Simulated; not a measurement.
## BP (F-43m), an elastic constant from a strain scan

Method: DFT PBE, scalar-relativistic, plane waves, PAW. The runs took a 420 eV cutoff, a Γ-centred 10×10×10 mesh and Gaussian smearing (0.05 eV). No spin polarisation. Energies are free energies at this smearing, counted from the undisturbed cell; pressure is positive in compression.

The undisturbed cell (relaxed at this level):

```
B P
1.0
     0.00000    2.27415    2.27415
     2.27415    0.00000    2.27415
     2.27415    2.27415    0.00000
B P
1 1
Direct
  0.00000 0.00000 0.00000
  0.75000 0.75000 0.75000
```

The cell is strained by ε times the Voigt pattern (0, 0, 0, 1, 0, 0) (xx, yy, zz, yz, xz, xy; engineering shear) with fractional coordinates fixed. The cell holds 2 atoms in V0 = 23.52 Å³. The stress column is τ = (1/V0) dE/dε, got from the stress tensor σ (compression positive) at each point as −det(1 + εP) σ : P(1 + εP)⁻¹, with P the pattern as a tensor.

```csv
ε,ΔE (meV/atom),τ (GPa)
-0.1312,130.000,-27.396
-0.1125,95.201,-23.312
-0.0937,65.815,-19.286
-0.0750,42.048,-15.352
-0.0562,23.559,-11.453
-0.0375,10.471,-7.618
-0.0187,2.600,-3.792
0.0000,0.000,0.000
0.0187,2.600,3.792
0.0375,10.471,7.618
0.0562,23.559,11.453
0.0750,42.048,15.352
0.0937,65.815,19.286
0.1125,95.201,23.312
0.1312,130.000,27.396
0.1500,?,?
```

Task: Which combination of elastic constants does this scan measure, and how large is it?

Result: For small ε, τ = τ0 + Kε with K = pᵀCp, which for this pattern is C44 in the cubic axes. The parabola through τ at ε = -0.0187, 0 and 0.0187 has slope K = 203 GPa at zero. The energies per cell, E = NΔE, of the same two points give K = 2[E(ε₊)/ε₊ − E(ε₋)/ε₋]/[(ε₊ − ε₋)V0] = 203 GPa, in agreement. These are clamped-ion values.

Task: Predict the withheld row at ε = 0.1500 from the harmonic law, and compare.

Result: ΔE = V0(τ0 ε + Kε²/2)/N = 167.458 meV/atom and τ = 30.42 GPa. The calculation gives 170.634 meV/atom and 31.49 GPa, a miss of 1.9 % of the harmonic energy, so the harmonic law still holds here.

Forces appear on the atoms along this scan, and letting them relax would lower the energy and soften the response. The gap closes along the scan, which can put kinks into the curve.

Cost: 9 runs of about 0.48 core-minutes in all, on Arm Neoverse V2 (shared hosts).